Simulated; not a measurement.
What is wrong with this input? (TaO$_{2}$)

The input below was meant for crystalline TaO$_{2}$, with r2SCAN, plane waves and PAW.

```yaml
crystal:
  lattice:
    - [5.007146, 0.0, 0.0]
    - [0.0, 5.007146, 0.0]
    - [0.0, 0.0, 2.876101]
  atoms:
    - { symbol: Ta, position: [0.0, 0.0, 0.5] }
    - { symbol: Ta, position: [0.5, 0.5, 0.0] }
    - { symbol: O, position: [0.714724, 0.285276, 0.5] }
    - { symbol: O, position: [0.285276, 0.714724, 0.5] }
    - { symbol: O, position: [0.214724, 0.214724, 0.0] }
    - { symbol: O, position: [0.785276, 0.785276, 0.0] }
basis:
  ecutwfc: 500
kpoints:
  mp_grid: { grid: [8, 8, 12] }
hamiltonian:
  xc: r2scan
scf:
  occupations: { method: fixed }
output:
  forces: true
  stress: true
  eigenvalues: true
```

Command:

```bash
dft run input.yaml --threads 1 --pin off --max-ram 2560MiB --backend cpu --events-out ev --progress --plain --runs-dir out
```

From the log (HF is the Harris–Foulkes energy, dr2 the density residual in eV):

```text
Pseudopotential: Ta, paw, valence charge 13, recommended cutoff 500 eV (meta_gga)
Pseudopotential: O, paw, valence charge 6, recommended cutoff 500 eV (meta_gga)
Crystal: 6 atoms, lattice volume = 72.108 Å³
Basis set: ecut = 500 eV, 1815 PW (Γ), exchange–correlation on 160×160×96 points (64 copies of the dense FFT grid, shifted against one another)
Bands: 31, of which v1, the nominal top of the filled ones, is band 25 counted from 1 (24 counted from 0)
Symmetry: 16 space group operations
Space group: P42/mnm (ITA 136), of the structure as read, at distance tolerance 4.2e-5 Å
k-points: 105 of 768
PAW frozen core: Ta, regenerated for the run's functional (the file was generated under x = pbe(κ = 0.804, μ = 0.2195), c = pbe(β = 0.0667))
PAW frozen core: O, regenerated for the run's functional (the file was generated under x = pbe(κ = 0.804, μ = 0.2195), c = pbe(β = 0.0667))
Initial density: superposition of atomic densities, corrected by the library's trained network
SCF iter   1: HF=-22168.379139 eV  Δρ=1.66e-2  dr2=1.47e-1  dr2_τ=3.19e-1
SCF iter   2: HF=-22168.483159 eV  Δρ=9.53e-3  dr2=3.88e-2  dr2_τ=3.61e-3
SCF iter   3: HF=-22168.487019 eV  Δρ=2.69e-3  dr2=5.06e-3  dr2_τ=8.78e-4
SCF iter   4: HF=-22168.487337 eV  Δρ=7.71e-4  dr2=3.58e-4  dr2_τ=2.56e-5
SCF iter   5: HF=-22168.487432 eV  Δρ=4.09e-4  dr2=1.06e-4  dr2_τ=1.07e-5
SCF iter   6: HF=-22168.487423 eV  Δρ=1.82e-4  dr2=2.07e-5  dr2_τ=6.83e-7
SCF iter   7: HF=-22168.487422 eV  Δρ=3.66e-5  dr2=8.40e-7  dr2_τ=2.23e-8
SCF iter   8: F=-22168.487422 eV  HF=-22168.487422 eV  Δρ=2.81e-6  dr2=4.39e-9  dr2_τ=1.97e-10
WARN: a fill by count may have filled part of one level: at k-index 62 the highest filled band, 12.963648 eV, and the lowest empty band, 12.963648 eV, stand 1.776e-15 eV apart, within the solve's uncertainty, 3.162e-4 eV. If they are one level, whatever splits it, however little, can move the result …
SCF 1 converged in 8 iterations: F = -22168.487422 eV  dr2 = 4.39e-9
SCF converged after 8 iterations
Free energy (F): -22168.487422 eV
E sigma→0 (E₀):  -22168.487422 eV
Fermi energy:    14.413014 eV
--- Forces (eV/Å), atoms counted from 1 ---
  atom   1  Ta     0.00000000    -0.00000000     0.00000000
  atom   2  Ta     0.00000000     0.00000000     0.00000000
  atom   3  O     -0.74577512     0.74577512     0.00000000
  atom   4  O      0.74577512    -0.74577512     0.00000000
  atom   5  O     -0.74577512    -0.74577512     0.00000000
  atom   6  O      0.74577512     0.74577512     0.00000000
--- Stress (GPa, compression-positive) ---
       -9.632238       0.000000       0.000000
        0.000000      -9.632238       0.000000
        0.000000       0.000000       2.746763
  P = ⅓ Tr σ = -5.5059 GPa (-55.059 kbar)
```

Question: Which fault does the input hold?
A. Two atoms' positions swapped
B. A cutoff far under the potentials' need
C. A total moment locked at a wrong value
D. Fixed occupations on a metal
E. Plain mixing at a large step in a long cell

Answer: D. Bands cross the Fermi level, so no fixed count of filled bands holds at every k-point. The cure is a smearing.

The change to the input:

```diff
 scf:
-  occupations: { method: fixed }
+  occupations: { method: gaussian, width: 0.1 }
```

The mended run converges, with a pressure of -6.82 GPa, a largest force of 0.040 eV/Å, no gap. The faulty run's energy lay 150 meV per atom higher. The faulty run also carried warnings: band overlap at count; metallic iterate.

The mended run took 43 s on 1 thread of Oxide Virtual Turin-like Processor (Zen 5) (shared host), peak memory 0.68 GiB.